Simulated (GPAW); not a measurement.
Input of a GPAW 26.7.0 run:

File run.py:

```python
from ase import Atoms
from ase.filters import FrechetCellFilter
from ase.io import write
from ase.optimize import BFGS
from gpaw import GPAW, PW, setup_paths

setup_paths.insert(0, '.')

atoms = Atoms(['Pt', 'S', 'S'],
              cell=[[3.5432, 0.0, 0.0],
                    [-1.7716, 3.0685012107, 0.0],
                    [0.0, 0.0, 5.0388]],
              scaled_positions=[[0.0, 0.0, 0.0],
                                [0.6666666667, 0.3333333333, 0.773],
                                [0.3333333333, 0.6666666667, 0.227]],
              pbc=True)

calc = GPAW(mode=PW(600),
            xc='PBEsol',
            kpts={'size': (6, 6, 4), 'gamma': True},
            occupations={'name': 'fermi-dirac', 'width': 0.05},
            nbands=26,
            convergence={'density': 1e-05, 'forces': 0.0001},
            maxiter=150,
            txt='gpaw.txt')
atoms.calc = calc
opt = BFGS(FrechetCellFilter(atoms), trajectory='relax.traj', logfile='-')
done = opt.run(fmax=0.02, steps=60)
calc.write('gs.gpw')
write('result.traj', atoms)
print('Converged:', done)
print('Cell:', atoms.cell.cellpar().round(4))
print('Volume:', round(atoms.get_volume(), 4))
print(atoms.get_scaled_positions().round(5))
```

Potentials or basis: PAW data sets generated in the run's folder for this functional, pw.

Launch:

```console
$ gpaw-setup -f PBEsol Pt S
$ OMP_NUM_THREADS=1 python run.py
```

Question: What does it give for the space group after relaxing (to 0.05 Å)?

Answer: P-3m1 (No. 164).

Question: Predict the band gap on the k mesh.

Answer: 0.26 eV, indirect (least direct gap 1.10 eV).

The path:
```
step  energy change (eV)  largest force (eV/Å)  pressure (GPa)  volume (Å³)
   1              0.0000                0.9726            6.42        54.78
   2             -0.0403                0.6238            3.52        55.36
   3             -0.0652                0.1212           -0.44        56.18
   4             -0.0659                0.0780           -0.68        56.18
   5             -0.0674                0.0011           -0.89        56.04
   6             -0.0684                0.0306           -0.68        55.78
   7             -0.0687                0.0136           -0.26        55.54
   8             -0.0688                0.0070           -0.06        55.46
   9             -0.0689                0.0232            0.07        55.40
  10             -0.0691                0.0512            0.28        55.25
  11             -0.0696                0.0901            0.58        54.92
  12             -0.0705                0.1353            0.95        54.20
  13             -0.0715                0.1438            1.08        53.30
  14             -0.0724                0.0916            0.68        52.91
  15             -0.0730                0.0125            0.05        52.97
```

Caveat: the real-space grid changes only in steps as the cell moves; spin-orbit coupling is left out, which moves the levels of the heavy elements. A k mesh can miss the band edges.

Run time: the PBEsol cell relaxation behind this (3 atoms in its input) needed 5.3 min of wall time on one thread of Arm Neoverse V2. The host was shared with other jobs.
